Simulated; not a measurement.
# HfO2 (Pca2_1): further runs, part 2 of 2

The steps go on from the part before.

## (3) Single point, PBEsol+D3(BJ), 10.30 Å³/atom (volume scaled by 0.94)

Input file input.yaml:

```yaml
crystal:
  lattice:
    - [5.1129138024, 0.0, 0.0]
    - [0.0, 4.9025969881, 0.0]
    - [0.0, 0.0, 4.9299483645]
  atoms:
    - { symbol: Hf, position: [0.966994, 0.73252082, 0.74144035] }
    - { symbol: Hf, position: [0.533006, 0.73252082, 0.24144035] }
    - { symbol: Hf, position: [0.466994, 0.26747918, 0.74144035] }
    - { symbol: Hf, position: [0.033006, 0.26747918, 0.24144035] }
    - { symbol: O, position: [0.63212745, 0.9286454, 0.87926726] }
    - { symbol: O, position: [0.86787255, 0.9286454, 0.37926726] }
    - { symbol: O, position: [0.23394852, 0.53988305, 0.49229239] }
    - { symbol: O, position: [0.26605148, 0.53988305, 0.99229239] }
    - { symbol: O, position: [0.76605148, 0.46011695, 0.99229239] }
    - { symbol: O, position: [0.73394852, 0.46011695, 0.49229239] }
    - { symbol: O, position: [0.13212745, 0.0713546, 0.87926726] }
    - { symbol: O, position: [0.36787255, 0.0713546, 0.37926726] }
hamiltonian:
  xc: pbesol
  pseudopotentials: { kind: paw }
  dispersion: d3bj
kpoints:
  mp_grid: { grid: [5, 6, 5] }
scf:
  occupations: { method: fermi_dirac, width: 0.05 }
output:
  forces: true
  stress: true
  eigenvalues: true
```

Potentials or basis: built-in PAW.

Run with:

```console
$ dft run input.yaml --threads 2 --pin off --max-ram 5120MiB --backend cpu --events-out ev --progress --plain --runs-dir out
```

Wall time 22 s (2 threads of Arm Neoverse V2, shared host); peak memory 0.59 GiB.

It converged, with:

| Item | Value |
| --- | --- |
| Free energy | -66903.2529 eV |
| Pressure | 16.6 GPa |
| Largest force | 0.356 eV/Å |
| Band gap on the k mesh | 4.57 eV, indirect (least direct gap 4.78 eV) |

Caveat: odd divisions of the mesh miss points on the zone boundary, where band edges often lie, so the gap on the mesh can be too wide; the pressure holds a Pulay correction of +0.9 GPa for the finite cutoff; spin-orbit coupling is left out, which moves the levels of the heavy elements; the PAW data sets come from PBE, with cores solved anew for the run's functional, which leaves a small shift of forces and pressure.

## (4) Single point, PBEsol+D3(BJ), 10.52 Å³/atom (volume scaled by 0.96)

Edit input.yaml of step 3 so:

```diff
@@ -2,5 +2,5 @@
   lattice:
-    - [5.1129138024, 0.0, 0.0]
-    - [0.0, 4.9025969881, 0.0]
-    - [0.0, 0.0, 4.9299483645]
+    - [5.148921424, 0.0, 0.0]
+    - [0.0, 4.9371234566, 0.0]
+    - [0.0, 0.0, 4.9646674546]
   atoms:
@@ -30 +30,5 @@
   eigenvalues: true
+  write_density: true
+  write_potential: true
+  elf: true
+  volumetric_format: npy
```

Run with:

```console
$ dft run input.yaml --threads 2 --pin off --max-ram 5120MiB --backend cpu --events-out ev --progress --plain --runs-dir out
```

Wall time 32 s (2 threads of Arm Neoverse V2, shared host); peak memory 0.6 GiB.

Results (log left out):

```
Free energy            : -66903.4697 eV
Pressure               : 9.9 GPa
Largest force          : 0.259 eV/Å
Band gap on the k mesh : 4.51 eV, indirect (least direct gap 4.71 eV)
```

Caveat: odd divisions of the mesh miss points on the zone boundary, where band edges often lie, so the gap on the mesh can be too wide; the pressure holds a Pulay correction of +0.9 GPa for the finite cutoff; spin-orbit coupling is left out, which moves the levels of the heavy elements; the PAW data sets come from PBE, with cores solved anew for the run's functional, which leaves a small shift of forces and pressure.

## (5) Single point, PBEsol+D3(BJ), 10.74 Å³/atom (volume scaled by 0.98)

Edit input.yaml of step 4 so:

```diff
@@ -2,5 +2,5 @@
   lattice:
-    - [5.148921424, 0.0, 0.0]
-    - [0.0, 4.9371234566, 0.0]
-    - [0.0, 0.0, 4.9646674546]
+    - [5.1844323491, 0.0, 0.0]
+    - [0.0, 4.9711736599, 0.0]
+    - [0.0, 0.0, 4.9989076225]
   atoms:
```

Run with:

```console
$ dft run input.yaml --threads 2 --pin off --max-ram 5120MiB --backend cpu --events-out ev --progress --plain --runs-dir out
```

Run time: 32 s. Hardware: 2 threads of Arm Neoverse V2, shared host; peak memory 0.61 GiB.

Results (log left out):

```yaml
Free_energy: -66903.5806 eV
Pressure: 3.8 GPa
Largest_force: 0.171 eV/Å
Band_gap_on_the_k_mesh: 4.44 eV, indirect (least direct gap 4.65 eV)
```

Caveat: odd divisions of the mesh miss points on the zone boundary, where band edges often lie, so the gap on the mesh can be too wide; the pressure holds a Pulay correction of +0.9 GPa for the finite cutoff; spin-orbit coupling is left out, which moves the levels of the heavy elements; the PAW data sets come from PBE, with cores solved anew for the run's functional, which leaves a small shift of forces and pressure.

## (6) Single point, PBEsol+D3(BJ), 10.96 Å³/atom

Edit input.yaml of step 5 so:

```diff
@@ -2,5 +2,5 @@
   lattice:
-    - [5.1844323491, 0.0, 0.0]
-    - [0.0, 4.9711736599, 0.0]
-    - [0.0, 0.0, 4.9989076225]
+    - [5.21946336, 0.0, 0.0]
+    - [0.0, 5.00476369, 0.0]
+    - [0.0, 0.0, 5.03268505]
   atoms:
@@ -30,5 +30 @@
   eigenvalues: true
-  write_density: true
-  write_potential: true
-  elf: true
-  volumetric_format: npy
```

Potentials or basis: built-in PAW.

Run with:

```console
$ dft run input.yaml --threads 2 --pin off --max-ram 5120MiB --backend cpu --events-out ev --progress --plain --runs-dir out
```

It took 23 s on 2 threads of Arm Neoverse V2, shared host; peak memory 0.6 GiB.

It converged, with:

- Free energy: -66903.5975 eV
- Pressure: -1.7 GPa
- Largest force: 0.096 eV/Å
- Band gap on the k mesh: 4.38 eV, indirect (least direct gap 4.59 eV)

Caveat: odd divisions of the mesh miss points on the zone boundary, where band edges often lie, so the gap on the mesh can be too wide; the pressure holds a Pulay correction of +0.9 GPa for the finite cutoff; spin-orbit coupling is left out, which moves the levels of the heavy elements; the PAW data sets come from PBE, with cores solved anew for the run's functional, which leaves a small shift of forces and pressure.

## (7) Single point, PBEsol+D3(BJ), 11.17 Å³/atom (volume scaled by 1.02)

Edit input.yaml of step 6 so:

```diff
@@ -2,5 +2,5 @@
   lattice:
-    - [5.21946336, 0.0, 0.0]
-    - [0.0, 5.00476369, 0.0]
-    - [0.0, 0.0, 5.03268505]
+    - [5.2540303499, 0.0, 0.0]
+    - [0.0, 5.0379087863, 0.0]
+    - [0.0, 0.0, 5.0660150614]
   atoms:
@@ -30 +30,5 @@
   eigenvalues: true
+  write_density: true
+  write_potential: true
+  elf: true
+  volumetric_format: npy
```

Run with:

```console
$ dft run input.yaml --threads 2 --pin off --max-ram 5120MiB --backend cpu --events-out ev --progress --plain --runs-dir out
```

Wall time 33 s (2 threads of Arm Neoverse V2, shared host); peak memory 0.62 GiB.

The run converged. Its results:

```yaml
Free_energy: -66903.5292 eV
Pressure: -6.6 GPa
Largest_force: 0.087 eV/Å
Band_gap_on_the_k_mesh: 4.31 eV, indirect (least direct gap 4.52 eV)
```

Caveat: odd divisions of the mesh miss points on the zone boundary, where band edges often lie, so the gap on the mesh can be too wide; the pressure holds a Pulay correction of +0.9 GPa for the finite cutoff; spin-orbit coupling is left out, which moves the levels of the heavy elements; the PAW data sets come from PBE, with cores solved anew for the run's functional, which leaves a small shift of forces and pressure.

## (8) Single point, PBEsol+D3(BJ), 11.39 Å³/atom (volume scaled by 1.04)

Edit input.yaml of step 7 so:

```diff
@@ -2,5 +2,5 @@
   lattice:
-    - [5.2540303499, 0.0, 0.0]
-    - [0.0, 5.0379087863, 0.0]
-    - [0.0, 0.0, 5.0660150614]
+    - [5.2881483861, 0.0, 0.0]
+    - [0.0, 5.0706233964, 0.0]
+    - [0.0, 0.0, 5.0989121849]
   atoms:
@@ -30,5 +30 @@
   eigenvalues: true
-  write_density: true
-  write_potential: true
-  elf: true
-  volumetric_format: npy
```

Run with:

```console
$ dft run input.yaml --threads 2 --pin off --max-ram 5120MiB --backend cpu --events-out ev --progress --plain --runs-dir out
```

Wall time 23 s (2 threads of Arm Neoverse V2, shared host); peak memory 0.61 GiB.

It converged, with:

| Property | Result |
| --- | --- |
| Free energy | -66903.3846 eV |
| Pressure | -11.0 GPa |
| Largest force | 0.127 eV/Å |
| Band gap on the k mesh | 4.25 eV, indirect (least direct gap 4.46 eV) |

Caveat: odd divisions of the mesh miss points on the zone boundary, where band edges often lie, so the gap on the mesh can be too wide; the pressure holds a Pulay correction of +0.8 GPa for the finite cutoff; spin-orbit coupling is left out, which moves the levels of the heavy elements; the PAW data sets come from PBE, with cores solved anew for the run's functional, which leaves a small shift of forces and pressure.

## (9) Single point, PBEsol+D3(BJ), 11.61 Å³/atom (volume scaled by 1.06)

Edit input.yaml of step 8 so:

```diff
@@ -2,5 +2,5 @@
   lattice:
-    - [5.2881483861, 0.0, 0.0]
-    - [0.0, 5.0706233964, 0.0]
-    - [0.0, 0.0, 5.0989121849]
+    - [5.321831768, 0.0, 0.0]
+    - [0.0, 5.1029212315, 0.0]
+    - [0.0, 0.0, 5.1313902082]
   atoms:
@@ -30 +30,5 @@
   eigenvalues: true
+  write_density: true
+  write_potential: true
+  elf: true
+  volumetric_format: npy
```

Potentials or basis: built-in PAW.

Run with:

```console
$ dft run input.yaml --threads 2 --pin off --max-ram 5120MiB --backend cpu --events-out ev --progress --plain --runs-dir out
```

It took 34 s on 2 threads of Arm Neoverse V2, shared host; peak memory 0.63 GiB.

Results (log left out):

| Item | Value |
| --- | --- |
| Free energy | -66903.1704 eV |
| Pressure | -15.0 GPa |
| Largest force | 0.182 eV/Å |
| Band gap on the k mesh | 4.18 eV, indirect (least direct gap 4.39 eV) |

Caveat: odd divisions of the mesh miss points on the zone boundary, where band edges often lie, so the gap on the mesh can be too wide; the pressure holds a Pulay correction of +0.8 GPa for the finite cutoff; spin-orbit coupling is left out, which moves the levels of the heavy elements; the PAW data sets come from PBE, with cores solved anew for the run's functional, which leaves a small shift of forces and pressure.

## (10) Equation of state, PBEsol+D3(BJ)

Potentials or basis: built-in PAW.

No new run: the results of the series are fitted here.

What came out:

```
Equilibrium volume                        : 10.89 Å³/atom
Bulk modulus at fixed shape and positions : 266 GPa
Pressure derivative of the bulk modulus   : 4.2
```

Energy against volume, from the lowest point:
```
volume (Å³/atom)  energy (meV/atom)
          10.298              28.71
          10.517              10.65
          10.736               1.41
          10.955               0.00
          11.175               5.69
          11.394              17.74
          11.613              35.59
```

Caveat: the cell was scaled at fixed shape and fractional positions, which overstates the stiffness of a crystal with free parameters, most of all of layers and chains. Spin-orbit coupling is left out, which matters for the levels of Hf.
